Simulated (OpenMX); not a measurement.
# W (Fm-3m) in OpenMX: equation of state

Aim: energy against volume of W in PBE, for its equilibrium volume and stiffness.

All numbers are computed with OpenMX 3.8.5; they aren't measurements. Logs are shortened: lines on timing, memory, paths and dates and some standing lists are left out, and cuts for length are marked.

## 1. The structure

It takes space group Fm-3m (No. 225, cubic). The conventional cell has a = 4.060 Å, b = 4.060 Å, c = 4.060 Å, α = 90.00°, β = 90.00°, γ = 90.00°. W (site symmetry m-3m) has 12 W at 2.87 Å as nearest neighbours.

This isn't the form of W at room conditions, which is bcc.

## 2. Single point, PBE, 16.40 Å³/atom (volume scaled by 0.98)

W.dat

```
System.CurrrentDirectory             ./
System.Name                          W
DATA.PATH                            ./DFT_DATA13
level.of.stdout                      1
level.of.fileout                     0
Species.Number                       1
<Definition.of.Atomic.Species
  W   W7.0-s3p2d2f1          W_PBE13
Definition.of.Atomic.Species>

Atoms.Number                         1
Atoms.SpeciesAndCoordinates.Unit     FRAC
<Atoms.SpeciesAndCoordinates
    1  W     0.0000000000    0.0000000000    0.0000000000   6.000  6.000
Atoms.SpeciesAndCoordinates>

Atoms.UnitVectors.Unit               Ang
<Atoms.UnitVectors
     0.0000000000    2.0163754284    2.0163754284
     2.0163754284    0.0000000000    2.0163754284
     2.0163754284    2.0163754284    0.0000000000
Atoms.UnitVectors>

scf.XcType                           GGA-PBE
scf.SpinPolarization                 off
scf.ElectronicTemperature            580.226
scf.maxIter                          100
scf.EigenvalueSolver                 band
scf.Kgrid                            11 11 11
scf.Mixing.Type                      rmm-diisk
scf.Init.Mixing.Weight               0.05
scf.Min.Mixing.Weight                0.001
scf.Max.Mixing.Weight                0.3
scf.Mixing.History                   25
scf.Mixing.StartPulay                8
scf.criterion                        1.0e-8
MD.Type                              nomd
scf.Ngrid                            27 27 27
scf.energycutoff                     350.0
```

Potentials or basis: OpenMX 2013 PBE set, W7.0-s3p2d2f1, fixed grid of 27 × 27 × 27 points.

The run is started by

```sh
> openmx W.dat -nt 1 > W.std
```

W.out:

```text
Required cutoff energy (Ryd) for 3D-grids = 371.6619
      Used cutoff energy (Ryd) for 3D-grids = 371.6619, 371.6619, 371.6619
  Num. of grids of a-, b-, and c-axes = 27, 27, 27

  Num.Grid1.    27
  Num.Grid2.    27
  Num.Grid3.    27

  Cell_Volume =    110.647267289791 (Bohr^3)
  GridVol     =      0.005621463562 (Bohr^3)
  Cell vectors (bohr) of the grid cell (gtv)
    gtv_a =  0.000000000000,  0.141125816658,  0.141125816658
    gtv_b =  0.141125816658,  0.000000000000,  0.141125816658
    gtv_c =  0.141125816658,  0.141125816658,  0.000000000000
    |gtv_a| =  0.199582043919
    |gtv_b| =  0.199582043919
    |gtv_c| =  0.199582043919

***********************************************************

***********************************************************
                  SCF history at MD= 1
***********************************************************

   SCF=   1  NormRD=  1.000000000000  Uele= -11.377713441569
   SCF=   2  NormRD=  0.530241761826  Uele= -11.401630050228
   SCF=   3  NormRD=  0.480438903700  Uele= -11.430688674986
   SCF=   4  NormRD=  0.289052492539  Uele= -11.543180314744
   SCF=   5  NormRD=  0.179403073644  Uele= -11.605526212380
   SCF=   6  NormRD=  0.115057917960  Uele= -11.639946901049
   SCF=   7  NormRD=  0.076017083949  Uele= -11.658905559879
   SCF=   8  NormRD=  0.051410109211  Uele= -11.669342504594
   SCF=   9  NormRD=  0.004027928451  Uele= -11.682549531196
   SCF=  10  NormRD=  0.000160117012  Uele= -11.682335159734
   SCF=  11  NormRD=  0.000004933278  Uele= -11.682341101374
   SCF=  12  NormRD=  0.000000739042  Uele= -11.682338523508
   SCF=  13  NormRD=  0.000000227621  Uele= -11.682338486866
   SCF=  14  NormRD=  0.000000043271  Uele= -11.682338551782
   SCF=  15  NormRD=  0.000000005566  Uele= -11.682338571493
   SCF=  16  NormRD=  0.000000000049  Uele= -11.682338574370

***********************************************************
        Total energy (Hartree) at MD = 1
***********************************************************

  Uele.        -11.682338574370

  Ukin.         17.844485435964
  UH0.        -705.589832214426
  UH1.           0.007725949479
  Una.         -19.793351950263
  Unl.          -0.346888063025
  Uxc0.         -7.707255066769
  Uxc1.         -7.707255066769
  Ucore.       669.374308824501
  Uhub.          0.000000000000
  Ucs.           0.000000000000
  Uzs.           0.000000000000
  Uzo.           0.000000000000
  Uef.           0.000000000000
  UvdW           0.000000000000
  Utot.        -53.918062151308

  Note:
[... 19 lines left out ...]
  (see also PRB 72, 045121(2005) for the energy contributions)

  Chemical potential (Hartree)      -0.237622271371

***********************************************************
           Eigenvalues (Hartree) of SCF KS-eq.
***********************************************************

   Chemical Potential (Hatree) =  -0.23762227137096
   Number of States            =  11.99999999999997
   Eigenvalues
              Up-spin           Down-spin

   kloop=0
   k1=  -0.45454 k2=  -0.45455 k3=  -0.45454

    1   -1.63539514371797  -1.63539514371797
    2   -1.59707209722804  -1.59707209722804
    3   -1.59707205405819  -1.59707205405819
    4   -0.44287251335860  -0.44287251335860
    5   -0.26491468378028  -0.26491468378028
    6   -0.26491462351114  -0.26491462351114
    7   -0.21417747856880  -0.21417747856880
    8   -0.05744842434115  -0.05744842434115
    9   -0.05744782284167  -0.05744782284167
   10    0.14903013371285   0.14903013371285
   11    0.21772592670245   0.21772592670245
   12    0.47243985374878   0.47243985374878
   13    0.47244078820049   0.47244078820049
   14    1.09549646595347   1.09549646595347
   [... 12 higher levels ...]

   kloop=1
   k1=  -0.45454 k2=  -0.45455 k3=  -0.36363

    1   -1.63272096029723  -1.63272096029723
    2   -1.59867177512598  -1.59867177512598
    3   -1.59786427237934  -1.59786427237934
    4   -0.43192801145483  -0.43192801145483
    5   -0.28116820334954  -0.28116820334954
    6   -0.25169463018991  -0.25169463018991
    7   -0.24291024025903  -0.24291024025903
    8   -0.05639497703871  -0.05639497703871
    9   -0.05326380501845  -0.05326380501845
   10    0.15626203940043   0.15626203940043
   11    0.25763835796418   0.25763835796418
   12    0.46321817426342   0.46321817426342
   13    0.50327190760333   0.50327190760333
   14    1.02429509392249   1.02429509392249
   [... 12 higher levels ...]

   [... 663 further k-points ...]

   kloop=665
   k1=   0.00000 k2=  -0.00000 k3=   0.00000

    1   -1.59081192072410  -1.59081192072410
    2   -1.59067048592990  -1.59067048592990
    3   -1.59067045341925  -1.59067045341925
    4   -0.56624880289409  -0.56624880289409
    5   -0.25756889350121  -0.25756889350121
    6   -0.25680125399522  -0.25680125399522
    7   -0.25680121534322  -0.25680121534322
    8   -0.14223851258660  -0.14223851258660
    9   -0.14223850060828  -0.14223850060828
   10    0.21245025916435   0.21245025916435
   11    0.42862264779151   0.42862264779151
   12    0.42931176211515   0.42931176211515
   13    0.42931181748256   0.42931181748256
   14    1.14250511894973   1.14250511894973
   [... 12 higher levels ...]

***********************************************************
                   Mulliken populations
***********************************************************

  Total spin moment (muB)   0.000000000

                    Up spin      Down spin     Sum           Diff
      1    W      6.000000000  6.000000000  12.000000000   0.000000000

 Sum of MulP: up   =     6.00000 down          =     6.00000
              total=    12.00000 ideal(neutral)=    12.00000

  Decomposed Mulliken populations

    1    W          Up spin      Down spin     Sum           Diff
            multiple
  s           0    0.341154623  0.341154623   0.682309246   0.000000000
   sum over m      0.341154623  0.341154623   0.682309246   0.000000000
  s           1    0.005373944  0.005373944   0.010747889   0.000000000
   sum over m      0.005373944  0.005373944   0.010747889   0.000000000
  s           2   -0.000746479 -0.000746479  -0.001492957   0.000000000
   sum over m     -0.000746479 -0.000746479  -0.001492957   0.000000000
   sum over m+mul  0.345782089  0.345782089   0.691564177   0.000000000
  px          0    0.992167334  0.992167334   1.984334668   0.000000000
  py          0    0.992167325  0.992167325   1.984334650   0.000000000
  pz          0    0.992167244  0.992167244   1.984334487   0.000000000
   sum over m      2.976501902  2.976501902   5.953003805   0.000000000
  px          1    0.130164254  0.130164254   0.260328507   0.000000000
  py          1    0.130163870  0.130163870   0.260327740   0.000000000
  pz          1    0.130163857  0.130163857   0.260327715   0.000000000
   sum over m      0.390491981  0.390491981   0.780983962   0.000000000
   sum over m+mul  3.366993883  3.366993883   6.733987767   0.000000000
  d3z^2-r^2   0    0.394638623  0.394638623   0.789277246   0.000000000
  dx^2-y^2    0    0.394639644  0.394639644   0.789279289   0.000000000
  dxy         0    0.488762434  0.488762434   0.977524868   0.000000000
  dxz         0    0.488762395  0.488762395   0.977524790   0.000000000
  dyz         0    0.488763655  0.488763655   0.977527311   0.000000000
   sum over m      2.255566752  2.255566752   4.511133503   0.000000000
  d3z^2-r^2   1   -0.024452901 -0.024452901  -0.048905801   0.000000000
  dx^2-y^2    1   -0.024452899 -0.024452899  -0.048905798   0.000000000
  dxy         1   -0.029360196 -0.029360196  -0.058720393   0.000000000
  dxz         1   -0.029360189 -0.029360189  -0.058720379   0.000000000
  dyz         1   -0.029360225 -0.029360225  -0.058720449   0.000000000
   sum over m     -0.136986410 -0.136986410  -0.273972819   0.000000000
   sum over m+mul  2.118580342  2.118580342   4.237160684   0.000000000
  f5z^2-3r^2  0    0.031882918  0.031882918   0.063765836   0.000000000
  f5xz^2-xr^2 0    0.018004448  0.018004448   0.036008897   0.000000000
  f5yz^2-yr^2 0    0.018004422  0.018004422   0.036008845   0.000000000
  fzx^2-zy^2  0    0.009677342  0.009677342   0.019354684   0.000000000
  fxyz        0    0.043962820  0.043962820   0.087925640   0.000000000
  fx^3-3*xy^2 0    0.023555902  0.023555902   0.047111804   0.000000000
  f3yx^2-y^3  0    0.023555833  0.023555833   0.047111667   0.000000000
   sum over m      0.168643686  0.168643686   0.337287372   0.000000000
   sum over m+mul  0.168643686  0.168643686   0.337287372   0.000000000

***********************************************************
       xyz-coordinates (Ang) and forces (Hartree/Bohr)
***********************************************************

<coordinates.forces
  1
    1     W     0.00000   0.00000   0.00000   0.000000000000 -0.000000000000 -0.000000000000
coordinates.forces>

***********************************************************
       Fractional coordinates of the final structure
***********************************************************

     1      W     0.00000000000000   0.00000000000000   0.00000000000000
```

Wall time 66 s (1 thread of Arm Neoverse V1, shared host); peak memory 0.5 GiB.

Results:

```yaml
Free_energy: -1467.1939 eV
Band_gap_on_the_k_mesh: none (metal or under the smearing width)
```

Caveat: the basis of atomic orbitals isn't converged, which shifts pressures, moduli and gaps.

## 3. Single point, PBE, 17.07 Å³/atom (volume scaled by 1.02)

W.dat, as its differences from that of step 2:

```diff
@@ -18,5 +18,5 @@
 <Atoms.UnitVectors
-     0.0000000000    2.0163754284    2.0163754284
-     2.0163754284    0.0000000000    2.0163754284
-     2.0163754284    2.0163754284    0.0000000000
+     0.0000000000    2.0434441004    2.0434441004
+     2.0434441004    0.0000000000    2.0434441004
+     2.0434441004    2.0434441004    0.0000000000
 Atoms.UnitVectors>
```

Potentials or basis: OpenMX 2013 PBE set, W7.0-s3p2d2f1, fixed grid of 27 × 27 × 27 points.

The run is started by

```sh
> openmx W.dat -nt 1 > W.std
```

Run time: 65 s. Hardware: 1 thread of Arm Neoverse V1, shared host; peak memory 0.49 GiB.

Results (log left out):

| Property | Result |
| --- | --- |
| Free energy | -1467.1803 eV |
| Band gap on the k mesh | none (metal or under the smearing width) |

Caveat: the basis of atomic orbitals isn't converged, which shifts pressures, moduli and gaps.

## 4. Single point, PBE, 16.06 Å³/atom (volume scaled by 0.96)

W.dat, as its differences from that of step 3:

```diff
@@ -18,5 +18,5 @@
 <Atoms.UnitVectors
-     0.0000000000    2.0434441004    2.0434441004
-     2.0434441004    0.0000000000    2.0434441004
-     2.0434441004    2.0434441004    0.0000000000
+     0.0000000000    2.0025642044    2.0025642044
+     2.0025642044    0.0000000000    2.0025642044
+     2.0025642044    2.0025642044    0.0000000000
 Atoms.UnitVectors>
```

The run is started by

```sh
> openmx W.dat -nt 1 > W.std
```

Wall time 67 s (1 thread of Arm Neoverse V1, shared host); peak memory 0.51 GiB.

The run converged. Its results:

```
Free energy            : -1467.1822 eV
Band gap on the k mesh : none (metal or under the smearing width)
```

Caveat: the basis of atomic orbitals isn't converged, which shifts pressures, moduli and gaps.

## 5. Single point, PBE, 17.40 Å³/atom (volume scaled by 1.04)

W.dat, as its differences from that of step 4:

```diff
@@ -18,5 +18,5 @@
 <Atoms.UnitVectors
-     0.0000000000    2.0025642044    2.0025642044
-     2.0025642044    0.0000000000    2.0025642044
-     2.0025642044    2.0025642044    0.0000000000
+     0.0000000000    2.0567135898    2.0567135898
+     2.0567135898    0.0000000000    2.0567135898
+     2.0567135898    2.0567135898    0.0000000000
 Atoms.UnitVectors>
```

The run is started by

```sh
> openmx W.dat -nt 1 > W.std
```

Wall time 64 s (1 thread of Arm Neoverse V1, shared host); peak memory 0.49 GiB.

The run converged. Its results:

```yaml
Free_energy: -1467.1575 eV
Band_gap_on_the_k_mesh: none (metal or under the smearing width)
```

Caveat: the basis of atomic orbitals isn't converged, which shifts pressures, moduli and gaps.

## 6. Single point, PBE, 15.73 Å³/atom (volume scaled by 0.94)

W.dat, as its differences from that of step 5:

```diff
@@ -18,5 +18,5 @@
 <Atoms.UnitVectors
-     0.0000000000    2.0567135898    2.0567135898
-     2.0567135898    0.0000000000    2.0567135898
-     2.0567135898    2.0567135898    0.0000000000
+     0.0000000000    1.9885598007    1.9885598007
+     1.9885598007    0.0000000000    1.9885598007
+     1.9885598007    1.9885598007    0.0000000000
 Atoms.UnitVectors>
```

Potentials or basis: OpenMX 2013 PBE set, W7.0-s3p2d2f1, fixed grid of 27 × 27 × 27 points.

The run is started by

```sh
> openmx W.dat -nt 1 > W.std
```

Wall time 69 s (1 thread of Arm Neoverse V1, shared host); peak memory 0.52 GiB.

It converged, with:

| Item | Value |
| --- | --- |
| Free energy | -1467.1566 eV |
| Band gap on the k mesh | none (metal or under the smearing width) |

Caveat: the basis of atomic orbitals isn't converged, which shifts pressures, moduli and gaps.

## 7. Single point, PBE, 17.73 Å³/atom (volume scaled by 1.06)

W.dat, as its differences from that of step 6:

```diff
@@ -18,5 +18,5 @@
 <Atoms.UnitVectors
-     0.0000000000    1.9885598007    1.9885598007
-     1.9885598007    0.0000000000    1.9885598007
-     1.9885598007    1.9885598007    0.0000000000
+     0.0000000000    2.0698140295    2.0698140295
+     2.0698140295    0.0000000000    2.0698140295
+     2.0698140295    2.0698140295    0.0000000000
 Atoms.UnitVectors>
```

The run is started by

```sh
> openmx W.dat -nt 1 > W.std
```

It took 60 s on 1 thread of Arm Neoverse V1, shared host; peak memory 0.48 GiB.

The run converged. Its results:

* Free energy: -1467.1254 eV
* Band gap on the k mesh: none (metal or under the smearing width)

Caveat: the basis of atomic orbitals isn't converged, which shifts pressures, moduli and gaps.

## 8. Equation of state, PBE

This step only gathers the single runs of the series.

The run converged. Its results:

| Property | Result |
| --- | --- |
| Equilibrium volume | 16.53 Å³/atom |
| Bulk modulus | 287 GPa |
| Pressure derivative of the bulk modulus | 4.0 |

Energy against volume, from the lowest point:
```tsv
volume (Å³/atom)	energy (meV/atom)
15.727	37.25
16.062	11.72
16.396	0.00
16.731	1.02
17.065	13.58
17.400	36.38
17.735	68.48
```

Caveat: volumes in these bases differ from converged ones by about 1 %, for some elements by several; the basis of atomic orbitals isn't converged, which shifts pressures, moduli and gaps. Spin-orbit coupling is left out, which matters for the levels of W.
